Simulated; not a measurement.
# Rigid cleavage in CdSiP₂

Computed with an electronic-structure code, DFT PBEsol, scalar-relativistic, plane waves, PAW. The runs took a 420 eV cutoff, a Γ-centred 5×5×3 mesh and Gaussian smearing (0.05 eV). No spin polarisation. Energies are free energies at this smearing, counted from the undisturbed cell; pressure is positive in compression.

The starting cell (relaxed at this level; it needn't be the usual structure):

```yaml
crystal:
  lattice:
    - [-5.64421, 0.00000, 0.00000]
    - [0.00000, -5.64421, 0.00000]
    - [0.00000, 0.00000, 10.49938]
  atoms:
    - { symbol: Cd, position: [0.50000, 0.00000, 0.68750] }
    - { symbol: Cd, position: [0.00000, 0.50000, 0.18750] }
    - { symbol: Cd, position: [0.50000, 0.50000, 0.43750] }
    - { symbol: Cd, position: [0.00000, 0.00000, 0.93750] }
    - { symbol: Si, position: [0.00000, 0.00000, 0.43750] }
    - { symbol: Si, position: [0.50000, 0.50000, 0.93750] }
    - { symbol: Si, position: [0.00000, 0.50000, 0.68750] }
    - { symbol: Si, position: [0.50000, 0.00000, 0.18750] }
    - { symbol: P, position: [0.29270, 0.25000, 0.06250] }
    - { symbol: P, position: [0.79270, 0.75000, 0.56250] }
    - { symbol: P, position: [0.25000, 0.70730, 0.81250] }
    - { symbol: P, position: [0.75000, 0.20730, 0.31250] }
    - { symbol: P, position: [0.20730, 0.25000, 0.56250] }
    - { symbol: P, position: [0.70730, 0.75000, 0.06250] }
    - { symbol: P, position: [0.25000, 0.79270, 0.31250] }
    - { symbol: P, position: [0.75000, 0.29270, 0.81250] }
```

The cut lies on the cell's a–b face, a (0 0 1) plane (indices in the standard cell, whose axes needn't be the Cartesian ones shown) of area 31.86 Å², between layers 1.31 Å apart. Vector c is lengthened by d along the normal with the atoms' Cartesian places fixed: one unrelaxed cut a cell.

```csv
d (Å),energy (J/m²)
-0.30,0.32
-0.15,0.08
0.00,0.00
0.25,0.19
0.50,0.66
0.75,1.27
1.00,1.90
1.50,2.77
2.00,3.17
3.00,3.50
4.50,3.60
6.00,3.62
```

Problem. Predict the traction dE/dd (GPa) at each point.

Solution.
| d (Å) | traction dE/dd (GPa) |
| --- | --- |
| -0.30 | -21.7 |
| -0.15 | -10.6 |
| 0.00 | 0.0 |
| 0.25 | 14.1 |
| 0.50 | 22.6 |
| 0.75 | 25.7 |
| 1.00 | 23.6 |
| 1.50 | 11.7 |
| 2.00 | 5.4 |
| 3.00 | 1.7 |
| 4.50 | 0.2 |
| 6.00 | 0.1 |

Cost: 12 runs of about 14 core-minutes in all, on AMD EPYC 7B13 (Zen 3) (shared hosts).